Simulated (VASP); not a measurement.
# BaF₂: G0W0 on PBE, by tags set and frequency points

BaF₂, Fm-3m (no. 225), 3 atoms in the cell. PBE, GW; PAW potentials Ba_sv_GW, F_GW (PBE set).

| Tags set | Frequency points | Quasiparticle gap on the mesh (eV) | Gap of the starting point on the mesh (eV) | Quasiparticle gap at the zone centre (eV) | Starting gap at the zone centre (eV) | Correction of the gap between the band edges on the mesh (eV) | Time (s) |
|---|---|---|---|---|---|---|---|
| NOMEGA = 48, OMEGAMAX left out | 48 | 9.59 | 6.90 | 9.62 | 6.92 | 2.69 | 40 |
| NOMEGA = 48, OMEGAMAX = 30 | 48 | 9.60 | 6.90 | 9.63 | 6.92 | 2.71 | 43 |
| NOMEGA = 96, OMEGAMAX left out | 96 | 9.59 | 6.90 | 9.62 | 6.92 | 2.70 | 41 |
| NOMEGA = 96, OMEGAMAX = 30 | 96 | 9.59 | 6.90 | 9.62 | 6.92 | 2.69 | 42 |
| NOMEGA = 96, OMEGAMAX = 20 | 96 | 9.60 | 6.90 | 9.63 | 6.92 | 2.70 | 42 |
| NOMEGA = 96, OMEGAMAX = 60 | 96 | 9.60 | 6.90 | 9.63 | 6.92 | 2.71 | 44 |
| NOMEGA = 200, OMEGAMAX left out | 200 | 9.63 | 6.90 | 9.66 | 6.92 | 2.73 | 43 |
| NOMEGA = 200, OMEGAMAX = 30 | 200 | 9.60 | 6.90 | 9.63 | 6.92 | 2.71 | 43 |

Limits: the gaps are those between levels on the mesh, so a band edge that lies off it isn't seen; an odd mesh misses the points of the zone boundary, where band edges often lie.

## Input of the first row

INCAR.step1:
```
PREC = Accurate
ENCUT = 600
ISMEAR = 0
SIGMA = 0.05
LASPH = True
LREAL = False
GGA = PE
ALGO = Normal
EDIFF = 1E-8
NELM = 150
LWAVE = True
LCHARG = False
KPAR = 4
```

INCAR.step2, as INCAR.step1 but for:
```
- ALGO = Normal
- NELM = 150
+ ALGO = Exact
+ NELM = 1
+ ISTART = 1
+ NBANDS = 212
+ LOPTICS = True
```

INCAR.step3:
```
PREC = Accurate
ENCUT = 600
ISMEAR = 0
SIGMA = 0.05
LASPH = True
LREAL = False
GGA = PE
ALGO = EVGW0
NBANDS = 212
NBANDSGW = 16
ENCUTGW = 130
NOMEGA = 48
PRECFOCK = Fast
ISTART = 1
LWAVE = False
LCHARG = False
NELMGW = 1
KPAR = 4
```

KPOINTS:
```
k-points
0
Gamma
  3 3 3
```

POSCAR:
```
BaF2
1.0
    0.0000000000      3.1000500000      3.1000500000
    3.1000500000      0.0000000000      3.1000500000
    3.1000500000      3.1000500000      0.0000000000
Ba F
1 2
Direct
    0.0000000000      0.0000000000      0.0000000000
    0.7500000000      0.7500000000      0.7500000000
    0.2500000000      0.2500000000      0.2500000000
```

Commands (each step's output is kept before the next begins):
```
cat potpaw_PBE.64/Ba_sv_GW/POTCAR potpaw_PBE.64/F_GW/POTCAR > POTCAR
cp INCAR.step1 INCAR
mpirun -np 4 vasp_std > vasp.out
cp INCAR.step2 INCAR
mpirun -np 4 vasp_std > vasp.out
cp INCAR.step3 INCAR
mpirun -np 4 vasp_std > vasp.out
```

Changes of the last row against the first:
```
(step 3)
- NOMEGA = 48
+ NOMEGA = 200
+ OMEGAMAX = 30
```

VASP 6.6.1 took 40 s on 4 cores (Intel Xeon 6975P-C (Granite Rapids)), a shared host.
